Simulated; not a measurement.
An input (plane waves, PAW) for La₂Sb that has something wrong with it:

```yaml
crystal:
  lattice:
    - [-2.3281621342, 2.3281621342, 9.1523597277]
    - [2.3281621342, -2.3281621342, 9.1523597277]
    - [2.3281621342, 2.3281621342, -9.1523597277]
  atoms:
    - { symbol: la, position: [0.5, 0.0, 0.5] }
    - { symbol: La, position: [0.0, 0.5, 0.5] }
    - { symbol: La, position: [0.3210410481, 0.3210410481, 0.0] }
    - { symbol: La, position: [0.6789589519, 0.6789589519, 0.0] }
    - { symbol: Sb, position: [0.1382859366, 0.1382859366, 0.0] }
    - { symbol: Sb, position: [0.8617140634, 0.8617140634, 0.0] }
basis:
  ecutwfc: 500
  ecutrho_ratio: 4
kpoints:
  mp_grid: { grid: [8, 8, 8] }
hamiltonian:
  xc: r2scan
scf:
  occupations: { method: gaussian, width: 0.05 }
  max_iter: 60
output:
  forces: true
  stress: true
```

Launched as:
```sh
dft run input.yaml --threads 4 --pin off --max-ram 8192MiB --backend cpu --events-out ev --progress --plain --runs-dir out
```

Q: What is wrong with it?

A: An unknown element. Against the sound input: crystal.atoms[0].symbol: "La" → "la" (the cap on iterations is only a precaution).

What the program printed:

```
Error: YAML parse error: error: line 7 column 17: `la` is not an element symbol (H … Og, case-exact)
```

The input was refused before any iteration. It ran for 0.02 s on 4 threads of Arm Neoverse V1, on a shared host, peak memory 0.02 GiB. The run before the change (r²SCAN, 500 eV, 8×8×8 mesh) gave:

| run | P (GPa) | gap on the mesh (eV) | cell moment (μB) | largest force component (eV/Å) |
| --- | --- | --- | --- | --- |
| sound | 0.0 | metal | – | 0.003 |

The chain of runs began from a cell as deposited in COD, expanded in volume.
